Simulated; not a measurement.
NaPN2: where the heat goes in a short trajectory

The calculation used DFT PBEsol, scalar-relativistic, plane waves, PAW. Settings: plane waves to 420 eV, k-mesh 2×2×2 (shifted by 0.5, 0.5, 0.5 steps), Fermi–Dirac smearing 0.1 eV. The mesh is coarse. No spin polarisation.

16 atoms start on the lattice sites below (V = 179.4 Å³, 1.04 times the source cell's; static pressure -5.23 GPa, largest force component 0.11 eV/Å) with velocities drawn for 1200 K; Langevin thermostat aiming at the same temperature, at which the real crystal may have melted, fixed cell, 71 steps of 2 fs.

```yaml
crystal:
  lattice:
    - [5.03753, 0.00000, 0.00000]
    - [0.00000, 5.03753, 0.00000]
    - [0.00000, 0.00000, 7.06780]
  atoms:
    - { symbol: Na, position: [0.00000, 0.00000, 0.50000] }
    - { symbol: Na, position: [0.50000, 0.50000, 0.00000] }
    - { symbol: Na, position: [0.50000, 0.00000, 0.25000] }
    - { symbol: Na, position: [0.00000, 0.50000, 0.75000] }
    - { symbol: P, position: [0.00000, 0.00000, 0.00000] }
    - { symbol: P, position: [0.50000, 0.50000, 0.50000] }
    - { symbol: P, position: [0.00000, 0.50000, 0.25000] }
    - { symbol: P, position: [0.50000, 0.00000, 0.75000] }
    - { symbol: N, position: [0.12390, 0.25000, 0.12500] }
    - { symbol: N, position: [0.62390, 0.75000, 0.62500] }
    - { symbol: N, position: [0.75000, 0.37610, 0.37500] }
    - { symbol: N, position: [0.25000, 0.87610, 0.87500] }
    - { symbol: N, position: [0.87610, 0.75000, 0.12500] }
    - { symbol: N, position: [0.37610, 0.25000, 0.62500] }
    - { symbol: N, position: [0.25000, 0.62390, 0.37500] }
    - { symbol: N, position: [0.75000, 0.12390, 0.87500] }
```

| t (fs) | T (K) | kinetic energy (meV/atom) | potential energy over the first frame (meV/atom) | P with the kinetic part (GPa) |
| --- | --- | --- | --- | --- |
| 0.0 | 1125 | 145.4 | 0.0 | -3.84 |
| 10.0 | 522 | 67.4 | 92.7 | -1.39 |
| 20.0 | 916 | 118.5 | 87.8 | 0.86 |
| 30.0 | 847 | 109.5 | 109.5 | 2.51 |
| 40.0 | 841 | 108.7 | 111.3 | 0.66 |
| 50.0 | 1135 | 146.7 | 92.3 | -3.85 |
| 60.0 | 987 | 127.6 | 140.7 | -2.13 |
| 70.0 | 1356 | 175.3 | 124.9 | -2.98 |
| 80.0 | 1128 | 145.9 | 161.6 | -0.28 |
| 90.0 | 1001 | 129.4 | 172.6 | 1.30 |
| 100.0 | 1006 | 130.0 | 164.1 | -0.65 |
| 110.0 | 1257 | 162.5 | 161.1 | 0.37 |
| 120.0 | 1512 | 195.4 | 143.0 | 2.98 |
| 130.0 | 1235 | 159.6 | 148.9 | 2.84 |
| 140.0 | 1565 | 202.3 | 106.2 | 0.20 |

T counts 3N degrees of freedom. Means over every step of the second half, not only the rows shown: T = 1256 K, kinetic energy 162.3 meV/atom, potential energy 151.5 meV/atom, P = 0.84 GPa.

Q: Does the potential energy follow equipartition for harmonic vibrations?

A: In a harmonic crystal each vibration holds as much potential as kinetic energy on average; T is counted on all 3N degrees of freedom here, and the thermostat also drives the centre of mass, which has no potential energy, so the share is (N − 1)/N of the kinetic energy, 152.2 meV/atom. The run has 151.5, a ratio of 1.00. That is near one, as for a crystal vibrating about its sites. So short a run gives a rough mean.

Q: Split the rise of pressure into the kinetic part and the rest. Can a thermal Grüneisen parameter be estimated?

A: The program counts the kinetic part as N k_B T/V = 1.55 GPa. The pressure lies 6.07 GPa over the static one in all, so the forces add 4.52 GPa. For a harmonic mode with ω ∝ V^(−γ) and an amplitude that scales with the cell, the forces add (2γ − 2/3)U/V, which needs no equipartition; when U equals the kinetic energy K, this and the kinetic part 2K/(3V) sum to the Mie–Grüneisen γE_th/V. With U = N × 151.5 meV, γ = 1/3 + V ΔP_forces/(2U) = 1.38, for harmonic vibrations a mean over the modes weighted by their potential energy, for uniform scaling of the cell (in a layered or otherwise anisotropic crystal this differs from γ under hydrostatic pressure). Most solids fall between 1 and 3, and tetrahedral, framework and layered ones often lower; anharmonic motion and pressure swings in a cell of 16 atoms make this value uncertain by tenths or more. The mean pressure differs by 1.7 GPa between the two halves of this window, worth 0.4 in γ, so slow motion isn't averaged out and the value is a rough guess.

Cost: 1 run of about 4.1 core-minutes (earlier runs that led there not counted), on Intel Xeon Platinum 8488C (Sapphire Rapids) (shared hosts).